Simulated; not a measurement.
Input and command of a plane-wave DFT calculation:

```yaml
crystal:
  lattice:
    - [3.8911201359, 0.0, 0.0]
    - [0.0, 5.5028748691, 0.0]
    - [0.0, 0.0, 26.0057497382]
  atoms:
    - { symbol: O, position: [0.5, 0.25, 0.2883977611] }
    - { symbol: O, position: [0.5, 0.75, 0.2883977611] }
    - { symbol: Sr, position: [0.0, 0.5, 0.3412983208] }
    - { symbol: Ti, position: [0.5, 0.0, 0.3412983208] }
    - { symbol: O, position: [0.0, 0.0, 0.3412983208] }
    - { symbol: O, position: [0.5, 0.75, 0.3941988805] }
    - { symbol: O, position: [0.5, 0.25, 0.3941988805] }
    - { symbol: Sr, position: [0.0, 0.0, 0.4470994403] }
    - { symbol: Ti, position: [0.5, 0.5, 0.4470994403] }
    - { symbol: O, position: [0.0, 0.5, 0.4470994403] }
    - { symbol: O, position: [0.5, 0.25, 0.5] }
    - { symbol: O, position: [0.5, 0.75, 0.5] }
    - { symbol: Sr, position: [0.0, 0.5, 0.5529005597] }
    - { symbol: Ti, position: [0.5, 0.0, 0.5529005597] }
    - { symbol: O, position: [0.0, 0.0, 0.5529005597] }
    - { symbol: O, position: [0.5, 0.75, 0.6058011195] }
    - { symbol: O, position: [0.5, 0.25, 0.6058011195] }
    - { symbol: Sr, position: [0.0, 0.0, 0.6587016792] }
    - { symbol: Ti, position: [0.5, 0.5, 0.6587016792] }
    - { symbol: O, position: [0.0, 0.5, 0.6587016792] }
    - { symbol: O, position: [0.5, 0.25, 0.7116022389] }
    - { symbol: O, position: [0.5, 0.75, 0.7116022389] }
basis:
  ecutwfc: 550
kpoints:
  mp_grid: { grid: [7, 5, 1] }
hamiltonian:
  xc: pbesol
scf:
  occupations: { method: gaussian, width: 0.05 }
output:
  forces: true
  stress: true
  eigenvalues: true
efield:
  axis: 3
  dipole_correction: true
  ramp_width: 0.04
```

```bash
dft run input.yaml --threads 2 --pin off --max-ram 5120MiB --backend cpu --events-out ev --progress --plain --runs-dir out
```

Processor: AMD EPYC 9R45 96-Core Processor (Zen 5), 2 threads, on a host shared with other jobs.

Question: How long does it run, and how much memory does it take?

Answer: About 26 s on 2 threads of AMD EPYC 9R45 96-Core Processor (Zen 5) (shared host), peak memory 1.7 GiB. It solves 108 bands at 12 k points (the mesh reduced by symmetry) with about 16345 plane waves, in 16 SCF iterations.
